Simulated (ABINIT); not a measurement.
Runs of ABINIT 10.8.3 (patched build) on TiRh3. Symmetry: Pm-3m, No. 221, cubic system. The conventional cell has a = 3.822 Å, b = 3.822 Å, c = 3.822 Å, α = 90.00°, β = 90.00°, γ = 90.00°. Around Rh (site symmetry 4/mmm) lie 8 Rh at 2.70 Å and 4 Ti at 2.70 Å. Around Ti (site symmetry m-3m) lie 12 Rh at 2.70 Å. 

```tsv
task	level	potentials or basis	cell	cutoff (eV)	fine-grid cutoff	gap on the mesh (eV)	pressure (GPa)	V0 of scaled cells (Å³/atom)	B0 (GPa)
equation of state	LDA	JTH PAW LDA v2.0	as given	435	870.764 eV	-	-	13.42	(a)
single point	PBEsol	PseudoDojo NC SR PBEsol v0.4.1 standard	atoms moved at random, drawn with an rms of 0.05 Å	1197	-	none	-3.8	-	-
band structure	PBEsol	PseudoDojo NC SR PBEsol v0.4.1 standard	as given	1197	-	none	-4.1	-	-
single point	PBEsol	PseudoDojo NC SR PBEsol v0.4.1 standard	as given	1197	-	none	-4.1	-	-
equation of state	PBEsol	PseudoDojo NC SR PBEsol v0.4.1 standard	as given	1197	-	-	-	13.74	259
```

Alike in all rows: no spin polarisation; k mesh 7 × 7 × 7; smearing fermi-dirac 0.05 eV.

Fill in the values left out.

(a) 279.

Caveats: pressures at fixed basis lie under the slope of the energies (some runs).

A k mesh can miss the band edges, and the runs leave out spin-orbit coupling on Rh.

A gap of «none» marks a metal or a gap under the smearing width.

Wall-clock times with 4 atoms in the input: LDA equation of state, 60 s; PBEsol band structure, 62 s; PBEsol single point (2 runs), 38 s to 4 min each; PBEsol equation of state, 4 min. They ran on 4 MPI ranks of AMD EPYC 9R45 (Zen 5). Launch command: `mpirun --bind-to none -np 4 abinit run.abi > log 2>&1`. This isn't a like-for-like benchmark. The hosts were shared with other jobs.
